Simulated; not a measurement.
ZnS:

```
Zn S
1.0
     0.00000    2.70200    2.70200
     2.70200    0.00000    2.70200
     2.70200    2.70200    0.00000
Zn S
1 1
Direct
  0.75000 0.75000 0.75000
  0.00000 0.00000 0.00000
```

Program: an electronic-structure code. Alike in all runs: potentials or basis all-electron LAPW, scalar-relativistic; no spin polarisation; cell as given.

**Question.** Order these runs on this cell by their pressure, lowest first.
A. level PBE; k mesh 4 × 4 × 4; cutoff (eV) 244; smearing fermi-dirac 0.02 eV; basis error allowed 0.003 eV/atom; mesh quality coarse
B. level revPBE; k mesh 9 × 9 × 9; cutoff (eV) 280; smearing fermi-dirac 0.05 eV; basis error allowed 0.001 eV/atom; mesh quality not flagged
C. level r2SCAN; k mesh 9 × 9 × 9; cutoff (eV) 280; smearing fermi-dirac 0.05 eV; basis error allowed 0.001 eV/atom; mesh quality not flagged

**Answer.** C (-0.6 GPa), A (1.9 GPa), B (3.5 GPa).

Caveats: some runs use coarse meshes.

Time and hardware: 3 timed runs behind this (inputs of 2 atoms) took 1.5 to 14 s of wall time each, on one thread of Arm Neoverse V2 or Intel Xeon 6975P-C (Granite Rapids). The hosts were shared, so the times are rough. The program was a development build.
